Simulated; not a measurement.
FeO (Wuestite): the effect of functional

FeO (Wuestite):

```
Fe O
1.0
     0.00000    2.11140    2.11140
     2.11140    0.00000    2.11140
     2.11140    2.11140    0.00000
Fe O
1 1
Cartesian
  0.0000 0.0000 0.0000
  2.1114 2.1114 2.1114
```

The cell isn't the ideal one: volume scaled by 0.94.

Alike in all runs:

| Item | Value |
| --- | --- |
| Program | unnamed code |
| Task | single point |
| Potentials or basis | all-electron LAPW, scalar-relativistic |
| Cutoff | 365 eV (chosen from the basis error) |
| Basis error allowed | 0.001 eV/atom |
| k mesh | 11 × 11 × 11 |
| Occupations | fermi-dirac, width 0.05 eV |
| Spin | collinear spin, ferromagnetic start |
| Starting moments | [3.0, 0.0] μB |

```csv
functional,pressure (GPa),moment (μB)
LDA,-4.9,3.96
PBEsol,3.5,4.00
r2SCAN,?,?
```

Q: What does the run with functional r2SCAN give?

A: Pressure 6.3 GPa; moment 4.00 μB.

Caveats: a cell with one magnetic atom can't hold antiferromagnetic order, which such compounds often take.

Runs at the PBE level aren't shown here.

Wall time of the runs with 2 atoms in the input: LDA single point, 9.8 s; PBEsol single point, 11 s; r2SCAN single point, 24 s. They ran on 2 threads of Arm Neoverse V2. This isn't a like-for-like benchmark. The hosts were shared, so the times are rough. The program was a development build.
